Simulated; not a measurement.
Crystal: TiAs.

```
As Ti
1.0
     3.68019    0.00000    0.00000
    -1.84009    3.18714    0.00000
     0.00000    0.00000    6.02367
As Ti
2 2
Direct
  0.33333 0.66667 0.25000
  0.66667 0.33333 0.75000
  0.00000 0.00000 0.00000
  0.00000 0.00000 0.50000
```

The cell is a database's computed one.

| Item | Value |
| --- | --- |
| Program | unnamed code |
| Task | relaxation of cell and atoms |
| Functional | PBEsol |
| Dispersion | D3(BJ) |
| Potentials or basis | all-electron LAPW, scalar-relativistic |
| Basis error allowed | 0.002 eV/atom |
| k mesh | 8 × 8 × 5 |
| Occupations | gaussian, width 0.01 eV |
| Spin | no spin polarisation |

At the start: volume 17.66 Å³/atom.

Q: How do energy, volume and symmetry change on relaxing?

A: Over 6 steps the energy falls by 40.7 meV/atom and the volume is 16.35 Å³/atom (-7.5 %); space group P6_3/mmc (No. 194, to 0.05 Å).

Step by step:
| step | energy change (eV) | largest force (eV/Å) | volume (Å³) |
| --- | --- | --- | --- |
| 1 | 0.0000 | 0.0000 | 70.65 |
| 2 | -0.1313 | 0.0000 | 64.08 |
| 3 | -0.1587 | 0.0000 | 65.68 |
| 4 | -0.1624 | 0.0000 | 65.43 |
| 5 | -0.1625 | 0.0000 | 65.38 |
| 6 | -0.1626 | 0.0000 | 65.38 |

Final structure:
```
As Ti
1.0
     3.50718    0.00000    0.00000
    -1.75359    3.03730    0.00000
     0.00000    0.00000    6.13777
As Ti
2 2
Direct
  0.33333 0.66667 0.25000
  0.66667 0.33333 0.75000
  0.00000 0.00000 0.00000
  0.00000 0.00000 0.50000
```

Cost: the PBEsol+D3(BJ) cell relaxation behind this (4 atoms in its input) needed 47 s of wall time on 2 threads of Arm Neoverse V2, with a peak memory of 0.42 GiB. Command: `dft run input.yaml --threads 2 --pin off --max-ram 6144MiB --backend cpu --events-out ev --progress --plain --runs-dir out`. The host was shared with other jobs. The program was a development build.
